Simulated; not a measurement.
**NaSbSe2: what symmetry allows forces and stress to be**

```yaml
crystal:
  lattice:
    - [2.08167, 1.03238, 6.74397]
    - [-2.08167, 1.03238, 6.74397]
    - [0.00000, -2.31419, 6.78625]
  atoms:
    - { symbol: Na, position: [0.94838, 0.05162, 0.00000] }
    - { symbol: Sb, position: [0.43490, 0.56510, 0.50000] }
    - { symbol: Se, position: [0.81693, 0.70020, 0.73676] }
    - { symbol: Se, position: [0.29980, 0.18307, 0.26324] }
```

The calculation used an electronic-structure code, DFT PBEsol, scalar-relativistic, plane waves, PAW.

Cutoff 420 eV; k points 12×12×12 on the computed 4-atom cell (Γ-centred); Gaussian smearing, width 0.05 eV; no spin polarisation.

This distorted cell has space group C2, with 2 operations.

Task: Without a calculation: in which directions can each atom feel a force?

Result: A force must be left unchanged by every operation that keeps its atom in place, so it lies in the space that those operations leave fixed. Atoms that the group maps onto each other feel forces of one size.
| atom | site symmetry | operations at the site | equivalent to atom | allowed force (Cartesian) |
| --- | --- | --- | --- | --- |
| Na1 | 2 | 2 | 1 | along (1.00, 0.00, 0.00) |
| Sb2 | 2 | 2 | 2 | along (1.00, 0.00, 0.00) |
| Se3 | 1 | 1 | 3 | any direction |
| Se4 | 1 | 1 | 3 | any direction |

That leaves 5 independent force components of 12, tied by 1 condition that the forces sum to zero, so 4 remain. A relaxation in this cell that keeps the symmetry moves the atoms in these directions alone.

Task: And the stress tensor?

Result: It must be invariant under the point group, which leaves 4 independent components: xz, xy vanish.

Task: Do the computed values obey this?

Result: Yes. Forces (eV/Å):
```
Na1  0.879  0.000  0.000
Sb2  1.636  0.000  0.000
Se3 -1.258 -0.297 -0.184
Se4 -1.258  0.297  0.184
```

Stress (GPa, compression positive, xx yy zz yz xz xy): 7.97 7.05 7.85 3.54 0.00 0.00. The program imposes the same operations on density, forces and stress, so this confirms the analysis and is no independent test of the calculation.

Cost: the PBEsol single point behind this (4 atoms in its input) took 3.7 min of wall time on one thread (processor not recorded). The program was a development build.
